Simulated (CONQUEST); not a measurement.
LiHg:

```xyz
2
Lattice="3.2870 0.0000 0.0000 0.0000 3.2870 0.0000 0.0000 0.0000 3.2870" Properties=species:S:1:pos:R:3 pbc="T T T"
Hg    1.6917    1.6696    1.6108
Li    3.2355    3.2822    0.0511
```

The cell isn't the ideal one: atoms moved at random, drawn with an rms of 0.05 Å.

Program: CONQUEST 1.3. Alike in all runs: task single point; level PBE; no spin polarisation; cell atoms moved at random, drawn with an rms of 0.05 Å; k mesh 8 × 8 × 8; smearing fermi-dirac 0.05 eV.

**Question.** Order these runs on this cell by their pressure, lowest first.
A. potentials or basis PseudoDojo NC PBE, DZP, grid cutoff 120 Ha
B. potentials or basis PseudoDojo NC PBE, DZ, grid cutoff 120 Ha
C. potentials or basis PseudoDojo NC PBE, SZ, grid cutoff 120 Ha

**Answer.** A (3.9 GPa), B (11.1 GPa), C (20.3 GPa).

Caveats: the basis of atomic orbitals isn't converged, which shifts pressures, moduli and gaps; the atomic basis is small (some runs).

Timing: 3 timed runs behind this (PBE single point) took 12 to 55 s of wall time each, on one thread of Intel Xeon Platinum 8488C (Sapphire Rapids). Launch command: `OMP_NUM_THREADS=1 Conquest`. The hosts were shared with other jobs, which can slow a run.
